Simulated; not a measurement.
## TiPt: computed DOS

```cif
data_structure
_symmetry_space_group_name_H-M 'Pmma'
_symmetry_Int_Tables_number 51
_cell_length_a 4.6003
_cell_length_b 2.7682
_cell_length_c 4.8503
_cell_angle_alpha 90.000
_cell_angle_beta 90.000
_cell_angle_gamma 90.000
_cell_volume 61.77
loop_
_atom_site_label
_atom_site_type_symbol
_atom_site_symmetry_multiplicity
_atom_site_Wyckoff_symbol
_atom_site_fract_x
_atom_site_fract_y
_atom_site_fract_z
_atom_site_occupancy
Ti1 Ti 2 f 0.25000 0.50000 0.69878 1
Pt1 Pt 2 e 0.25000 0.00000 0.18781 1
```

The runs use the primitive cell with vectors (4.600, 0.000, 0.000), (0.000, 2.768, 0.000), (0.000, 0.000, 4.850) Å, to which the k mesh refers.

The cell is the one relaxed in the Materials Project (mp-998949), not relaxed further here; entries there can be hypothetical.

No spin–orbit coupling, which matters for the heavy atoms here.

The calculation used an electronic-structure code, DFT, r2SCAN, all-electron LAPW, scalar-relativistic.

Settings: a Γ-centred 8×13×8 k mesh, Fermi–Dirac smearing of 0.05 eV, basis error target 1 meV/atom, no spin polarisation.

States per eV and cell, averaged over 0.6 eV, from -5.8 to 2.4 eV, with energies (bin centres) from the Fermi level; empty bins are left out. The partial columns, the largest 3 alone, are projections on Löwdin-orthogonalised atomic shells (those that the program's projection atoms carry: the occupied ones and, for some elements, an empty d or f shell; other empty shells have no column), summed over atoms of an element. Weights on diffuse s and p shells depend on that basis and aren't pure angular character.

```csv
E (eV),total,Pt 5d,Ti 3d,Ti 4s
-5.6,5.45,4.13,0.63,0.27
-5.0,6.02,4.85,0.68,0.24
-4.4,5.43,4.48,0.55,0.20
-3.8,4.65,3.71,0.61,0.11
-3.2,5.63,4.52,0.67,0.12
-2.6,4.24,3.19,0.60,0.16
-2.0,2.37,1.48,0.48,0.14
-1.4,1.68,0.40,0.80,0.21
-0.8,2.69,0.40,1.66,0.27
-0.2,3.82,0.46,2.79,0.16
0.4,3.68,0.47,2.94,0.07
1.0,4.96,0.88,3.81,0.06
1.6,4.51,0.66,3.50,0.06
2.2,5.63,0.51,4.79,0.09
```

(1) Which of the resolved shells contributes most within 0.3 eV of the Fermi level?

(2) Where is the centre of the filled Pt 5d states between -14 eV and the top of the filled states?

Results:

(1) Ti 3d, with 75 % of all states there; Pt 5d follows with 12 %.

(2) -4.07 eV from the Fermi level.

The run behind this (4 atoms in its input) took 4.4 min of wall time on one thread (processor not recorded). The program was a development build.
